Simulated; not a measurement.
# TaGa$_{3}$: pressure against volume

TaGa$_{3}$, I4/mmm, a = 3.776 Å, c = 8.636 Å. The structure is a COD entry; whether it is the stable form wasn't checked. The program: PBEsol, PAW, 420 eV, Γ-centred 16×16×16 mesh on 4 atoms, Gaussian smearing 0.10 eV; no spin polarisation. Shape and atoms are relaxed at each volume; pressure is positive in compression.

| V (Å³/atom) | P (GPa) |
| --- | --- |
| 13.547 | 24.30 |
| 14.009 | 16.59 |
| 14.470 | 10.08 |
| 14.932 | 4.59 |
| 15.394 | -0.01 |
| 15.856 | -3.89 |
| 16.318 | ? |
| 16.934 | -10.75 |

Question: Take V0 = 15.394 Å³/atom, count pressures from its P0 = -0.01 GPa, fit the third-order Birch–Murnaghan form to the other rows, and predict the missing pressure.

Answer: With the Eulerian strain f = ½[(V0/V)^(2/3) − 1] and y = (P − P0)/[3f(1 + 2f)^(5/2)], the form is the line y = B0 + 1.5 B0 (B0′ − 4) f. Rows (f, y): 0.04447, 147.3; 0.03243, 145.8; 0.02107, 144.0; 0.01026, 142.0; -0.00976, 139.2; -0.03079, 136.3. Means f = 0.01128, y = 142.43; Σ(Δf)² = 0.003858, ΣΔfΔy = 0.5746; the slope is their ratio. y = 140.8 + 148.9 f GPa, so B0 = 140.8 GPa and B0′ = 4 + 2 × (148.9)/(3 × 140.8) = 4.71. At V = 16.318, f = -0.01906, y = 137.96 and P = -7.17 GPa. The run gave -7.18 GPa, so the fit is 0.01 GPa too high, within the rms miss on the fitted rows (0.01 GPa).

Spin–orbit coupling is left out, which can shift energies with elements as heavy as these.

Wall-clock times with 4 atoms in the input, where recorded: PBEsol fixed-volume relaxation (7 runs), 92 s to 2.5 min each; PBEsol cell relaxation, 3.4 min. They ran on one thread of Arm Neoverse V2. Launch command: `dft run input.yaml --threads 1 --pin off --max-ram 2560MiB --backend cpu --events-out ev --progress --plain --runs-dir out`. Each time covers all that its run computed. The hosts were shared with other jobs. The program was a development build.
